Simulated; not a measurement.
# AlCuCl4 — 63Cu nuclear quadrupole resonance

Cell: a Materials Project structure (computed, not necessarily an observed phase), its atoms then relaxed with PBE in this cell.

```
Al Cu Cl
1.0
     5.43511    0.00000    0.00000
     0.00000    5.43511    0.00000
     0.00000    0.00000    9.97694
Al Cu Cl
2 2 8
Direct
  0.00000 0.50000 0.25000
  0.50000 0.00000 0.75000
  0.00000 0.00000 0.00000
  0.00000 0.00000 0.50000
  0.27077 0.23572 0.87246
  0.72923 0.76428 0.87246
  0.23572 0.27077 0.37246
  0.27077 0.76428 0.62754
  0.72923 0.23572 0.62754
  0.23572 0.72923 0.12754
  0.76428 0.27077 0.12754
  0.76428 0.72923 0.37246
```

Atom numbers follow the list; atoms alike are taken as one site, whose name carries the number of the first.

All values are calculated (DFT, PBE, plane waves and PAW, scalar-relativistic, 420 eV cutoff, Γ-centred 5×5×3 k-points, Fermi–Dirac smearing 0.02 eV), not measured.

63Cu: I = 3/2, Q = -220.0 mb (year-2017 value). Static lattice, zero field.

Task: At which frequencies do the 63Cu NQR lines lie?

Result: For I = 3/2 there is one line, ν = (|C_Q|/2)(1 + η²/3)^½.

| site | atoms | V_zz (10²¹ V/m²) | C_Q (MHz) | η | line frequencies (MHz) |
| --- | --- | --- | --- | --- | --- |
| Cu | 3, 4 | -0.37 | 1.99 | 0.00 | 0.994 |

Task: And for ⁶⁵Cu (I = 3/2, Q = -204.0 mb) on Cu?

Result: C_Q scales with Q to 1.84 MHz, with lines at 0.922 MHz.

An axis of threefold or higher order runs through Cu, so V_zz lies along it and η is zero.

Time and hardware: the run behind this (12 atoms in its input) took 62 s on one thread of Arm Neoverse V1. Command: `dft run input.yaml --threads 1 --pin off --max-ram 2560MiB --backend cpu --events-out ev --progress --plain --runs-dir out`. The host was shared, and the program was a development build.
